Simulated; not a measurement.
Crystal: ThAs.

```
CELL_PARAMETERS angstrom
0.00000 2.98600 2.98600
2.98600 0.00000 2.98600
2.98600 2.98600 0.00000
ATOMIC_POSITIONS crystal
Th 0.00000 0.00000 0.00000
As 0.50000 0.50000 0.50000
```

Base run:

```yaml
Program: an electronic-structure code
Functional: PBEsol
Potentials_or_basis: built-in PAW
Cutoff: "420 eV (not typed: the program's choice for these potentials)"
k_mesh: 8 × 8 × 8
Occupations: fermi-dirac, width 0.05 eV
Spin: no spin polarisation
Hubbard_terms: Th f U = 6 eV
```

Its results: band gap on the k mesh none (metal or under the smearing width); pressure 1.9 GPa.

Task: After a change of settings the same cell gave: band gap on the k mesh none (metal or under the smearing width); pressure 0.7 GPa. Which change was it?
A. hubbard terms from Th f U = 6 eV to Th f U = 8 eV
B. functional from PBEsol to r2SCAN; cutoff from 420 eV (not typed: the program's choice for these potentials) to 500 eV (not typed: the program's choice for these potentials); hubbard terms from Th f U = 6 eV to none; hubbard projectors from ortho-atomic (the default) to none
C. functional from PBEsol to LDA; hubbard terms from Th f U = 6 eV to none; hubbard projectors from ortho-atomic (the default) to none
D. hubbard terms from Th f U = 6 eV to Th f U = 4 eV

Result: D.

Caveats: the magnetic or orbital state may not be the lowest; spin-orbit coupling is left out, which moves the levels of the heavy elements; U without spin polarisation on a metal has little footing; the PAW data sets come from PBE, with cores solved anew for the run's functional, which leaves a small shift of forces and pressure; the U is typed as a test and isn't derived for this compound.

Cost: 13 timed runs behind this (inputs of 2 atoms) took 3.1 to 6.2 s of wall time each (median 4.4 s), on 2 threads of AMD EPYC 7R43 (Zen 3). Of these: PBE band structure, 3.1 s; PBEsol band structure, 3.4 s; LDA band structure, 4.7 s; r2SCAN band structure, 6.2 s. Launch command: `dft run input.yaml --threads 2 --pin off --max-ram 5632MiB --backend cpu --events-out ev --progress --plain --runs-dir out`. This isn't a like-for-like benchmark. The hosts were shared with other jobs. The program was a development build.
